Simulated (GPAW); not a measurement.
## ZnCdSeS in GPAW: convergence with bands over the usual count

Input of the first run (bands over the usual count 0.72); the others differ in this setting and in those tied to it:

Contents of run.py:

```python
from ase import Atoms
from ase.dft.bandgap import bandgap
from ase.io import write
from ase.units import GPa
from gpaw import GPAW, PW

atoms = Atoms(['Cd', 'Se', 'Zn', 'S'],
              cell=[[4.1075228786, 0.0, 0.0],
                    [-2.0537614393, 3.5572191595, 0.0],
                    [0.0, 0.0, 6.827649]],
              scaled_positions=[[0.0, 0.0, 0.51697],
                                [0.3333333333, 0.6666666667, 0.353565],
                                [0.3333333333, 0.6666666667, 0.989503],
                                [0.0, 0.0, 0.891962]],
              pbc=True)

calc = GPAW(mode=PW(600),
            xc='PBE',
            kpts={'size': (5, 5, 3), 'gamma': True},
            occupations={'name': 'fermi-dirac', 'width': 0.05},
            nbands=22,
            convergence={'density': 1e-05, 'energy': 1e-05},
            maxiter=100,
            txt='gpaw.txt')
atoms.calc = calc
energy = atoms.get_potential_energy()
forces = atoms.get_forces()
stress = atoms.get_stress()
calc.write('gs.gpw')
write('result.traj', atoms)
print(f'Energy: {energy:.6f} eV')
print('Forces (eV/A):')
print(forces.round(4))
print('Stress (GPa):', (stress / GPa).round(3))
print('Fermi level:', round(calc.get_fermi_level(), 4), 'eV')
print(f'Gap: {bandgap(calc)[0]:.4f} eV, direct: {bandgap(calc, direct=True)[0]:.4f} eV')
```

Potentials or basis: GPAW PAW data sets (gpaw-data 1.2.1), pw.

Command:

```bash
$ OMP_NUM_THREADS=1 python run.py
```

The cell comes from a database or a generator and needn't be the stable form of this composition.

Hardware: 1 thread of Arm Neoverse N1 (shared host).

| bands over the usual count | energy less the tightest run, at zero smearing (meV/atom) | SCF cycles | CPU time (s) | peak memory (GiB) |
| --- | --- | --- | --- | --- |
| 0.72 | 0.00 | 11 | 32 | 0.19 |
| 0.8 | 0.00 | 11 | 37 | 0.19 |
| 0.9 | 0.00 | 11 | 41 | 0.2 |
| 1 | 0.00 | 11 | 44 | 0.2 |
| 1.3 | 0.00 | 11 | 57 | 0.21 |
| 1.7 | 0.00 | 12 | 82 | 0.21 |
| 2.5 | 0.00 | 12 | 120 | 0.23 |

Against the tightest run, the energy stays within 1 meV/atom from 0.72 on. The tightest run that finished is the yardstick and may itself not be fully converged.

Caveat, for the tightest run too: the k mesh is coarse.
